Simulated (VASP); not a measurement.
# BaF₂: relaxation of the cell

BaF₂, Fm-3m (no. 225), 3 atoms in the cell. PBE; PAW potentials Ba_sv, F (PBE set).

The cell is changed on purpose: volume scaled by 1.03.

What the run is for: cell; Relaxation passes: 3.

## Input

INCAR.step1:
```
  GGA = PE
  ISMEAR = 0
  SIGMA = 0.03
  LWAVE = F
  LCHARG = F
  NSW = 80
  PREC = Accurate
  LASPH = T
  LREAL = F
  ALGO = Normal
  EDIFF = 1E-7
  NELM = 120
  GGA_COMPAT = F
  IBRION = 2
  ISIF = 3
  EDIFFG = -0.002
  NELMIN = 4
  ENCUT = 840
  EFERMI = MIDGAP
  POTIM = 0.5
```

INCAR.step4, as INCAR.step1 but for:
```
- NSW = 80
- IBRION = 2
- ISIF = 3
- EDIFFG = -0.002
- NELMIN = 4
- POTIM = 0.5
+ ISIF = 2
```

KPOINTS:
```
Automatic mesh
0
Gamma
  8 8 8
  0 0 0
```

POSCAR.step1:
```
BaF2
1.0
    0.0000000000      3.1307455606      3.1307455606
    3.1307455606      0.0000000000      3.1307455606
    3.1307455606      3.1307455606      0.0000000000
Ba F
1 2
Direct
    0.0000000000      0.0000000000      0.0000000000
    0.7500000000      0.7500000000      0.7500000000
    0.2500000000      0.2500000000      0.2500000000
```

Commands (each step's output is kept before the next begins):
```
cat potpaw_PBE.64/Ba_sv/POTCAR potpaw_PBE.64/F/POTCAR > POTCAR
cp INCAR.step1 INCAR
cp POSCAR.step1 POSCAR
mpirun -np 1 vasp_std > vasp.out
cp CONTCAR POSCAR
mpirun -np 1 vasp_std > vasp.out
cp CONTCAR POSCAR
mpirun -np 1 vasp_std > vasp.out
cp CONTCAR POSCAR
cp INCAR.step4 INCAR
mpirun -np 1 vasp_std > vasp.out
```

## Result

- Volume (A^3): 62.140
- Pressure left (GPa): -0.01
- Ionic steps: 4
- SCF steps in all: 70

Ionic steps (each pass sets up its plane waves anew for its first cell):

| Pass | Step | Energy (eV) | Volume (A^3/atom) | Pressure (GPa) | SCF steps |
|---|---|---|---|---|---|
| 1 | 1 | -17.13805 | 20.4575 | 0.67 | 15 |
| 1 | 2 | -17.13962 | 20.7132 | -0.01 | 10 |
| 2 | 3 | -17.14002 | 20.7132 | -0.01 | 15 |
| 3 | 4 | -17.14002 | 20.7132 | -0.01 | 15 |

The volume after each pass is 20.7132, 20.7132, 20.7132 A^3/atom.

VASP 6.6.1 took 346 s on 1 core (Intel Xeon Platinum 8488C (Sapphire Rapids)), a shared host.
